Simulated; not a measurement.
## EuMg2Sb2: the effect of functional

The system is EuMg2Sb2.

```
Eu Sb Mg
1.0
     4.69500    0.00000    0.00000
    -2.34750    4.06599    0.00000
     0.00000    0.00000    7.72400
Eu Sb Mg
1 2 2
Direct
  0.00000 0.00000 0.00000
  0.33333 0.66667 0.25290
  0.66667 0.33333 0.74710
  0.66667 0.33333 0.36920
  0.33333 0.66667 0.63080
```

Alike in all runs:

| Quantity | Value |
| --- | --- |
| Program | unnamed code |
| Task | band structure |
| Potentials or basis | all-electron LAPW, scalar-relativistic |
| Cutoff | 184 eV (chosen from the basis error) |
| Basis error allowed | 0.002 eV/atom |
| k mesh | 7 × 7 × 4 |
| Occupations | fermi-dirac, width 0.05 eV |
| Spin | collinear spin, ferromagnetic start |
| Starting moments | [7.0, 0.0, 0.0, 0.0, 0.0] μB |

Problem. One run gave: pressure -2.8 GPa; largest force 0.15 eV/Å. Which functional did it use?
A. PBEsol
B. LDA
C. r2SCAN

Solution. B.

```csv
functional,pressure (GPa),largest force (eV/Å)
PBEsol,-1.3,0.19
LDA,-2.8,0.15
r2SCAN,0.1,0.03
```

Caveats: an open f shell can end in a state above the lowest; a cell with one magnetic atom can't hold antiferromagnetic order, which such compounds often take.

Wall time of the runs with 5 atoms in the input: LDA band structure, 1.9 min; PBEsol band structure, 2.1 min; r2SCAN band structure, 2.9 min. They ran on 4 threads of Intel Xeon at 2.5 GHz (Skylake/Cascade Lake). Each time covers all that its run computed. The hosts were shared with other jobs. The program was a development build.
